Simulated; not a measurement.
## LaC2: equation of state with PBEsol

The system is LaC2.

```
CELL_PARAMETERS angstrom
-1.96700 1.96700 3.28600
1.96700 -1.96700 3.28600
1.96700 1.96700 -3.28600
ATOMIC_POSITIONS crystal
La 0.00000 0.00000 0.00000
C 0.59700 0.59700 0.00000
C 0.40300 0.40300 0.00000
```

```yaml
Program: an electronic-structure code
Task: equation of state
Functional: PBEsol
Potentials_or_basis: all-electron LAPW, scalar-relativistic
Basis_error_allowed: 0.001 eV/atom
k_mesh: 10 × 10 × 10
Occupations: fermi-dirac, width 0.05 eV
Spin: no spin polarisation
```

```json
{"Equilibrium volume": "16.80 Å³/atom", "Bulk modulus at fixed shape and positions": "127 GPa", "Pressure derivative of the bulk modulus": "4.1"}
```

Energy against volume, from the lowest point:
```csv
volume (Å³/atom),energy (meV/atom)
15.935,18.94
16.274,6.47
16.613,0.36
16.952,0.00
17.291,4.82
17.630,14.32
17.969,28.04
```

All runs of the series together: 2.1 min on 4 threads of Intel(R) Xeon(R) 6975P-C (Granite Rapids), on a shared host.

Caveat: the cell was scaled at fixed shape and fractional positions, which overstates the stiffness of a crystal with free parameters, most of all of layers and chains. Spin-orbit coupling is left out, which matters for the levels of La.
